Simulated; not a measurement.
## AlN: the change of pressure with volume scale

Results calculated with an electronic-structure code, not measured. Periodic Kohn-Sham DFT of a crystal at fixed atoms, scaled to volume_scale times the given cell; pressure positive in compression, energy less spherical unpolarised free atoms, largest_vzz the field gradient of largest size among the nuclei.

The cell before it is scaled or strained (space group Fm-3m, No. 225):
```
AlN
1.0
      0.0000     1.9780     1.9780
      1.9780     0.0000     1.9780
      1.9780     1.9780     0.0000
Al N
1 1
Direct
  0.00000 0.00000 0.00000
  0.50000 0.50000 0.50000
```

Settings of every row: method frozen-core PAW; functional PBE; relativity scalar; k mesh 10x10x10; filling fermi-dirac; smearing width 0.02 eV; wave cutoff 420 eV; paw set soft_2.

Atom start moment: 0 on all atoms.

```csv
row,volume scale,V (Å³/atom),pressure (GPa)
1,0.94,7.275,49.699
2,0.96,7.429,40.89
3,0.98,7.584,32.87
4,0.99,7.662,29.135
5,1,7.739,25.562
6,1.01,7.816,22.156
7,1.02,7.894,18.9
8,1.025,7.932,17.326
9,1.04,8.048,?
10,1.06,8.203,7.283
```

Question: what pressure should row 9 give?

Worked fit of pressure. Take u = (V_r/V)^(2/3) − 1 with V_r = 7.739 Å³ an atom, which is twice the finite (Eulerian) strain; such expansions in the strain, on which the Birch-Murnaghan equation of state is built, carry the rest volume and the bulk modulus. The shown rows have u = 0.04208, 0.02763, 0.01358, 0.00669, 0, -0.00658, -0.01313, -0.01629, -0.03807. Least squares give pressure = 25.557 + 524.103 × u + 1165.32 × u² GPa; a straight line predicts inner rows, each left out in turn, worse (root mean square 0.49 against 0.026 GPa). The rows lie off it by 0.024, -0.038, -0.019, 0.020, 0.005, -0.003, 0.024, -0.003, -0.010 (root mean square 0.02 GPa). The withheld row has u = -0.02576, so the fit gives 25.557 + 524.103 × (-0.02576) + 1165.32 × (-0.02576)² = 12.829 GPa.

The calculation gave 12.819 GPa. The fit lies 0.010 GPa (0.024 % of the column's range) above it; its largest miss of a shown row is 0.038 GPa.

Time and hardware: 10 timed runs behind this (inputs of 2 atoms) took 0.82 to 14 s of wall time each (median 0.84 s), on one thread of Intel Xeon 6975P-C (Granite Rapids), where recorded. Some hosts were shared, and the program was a development build.
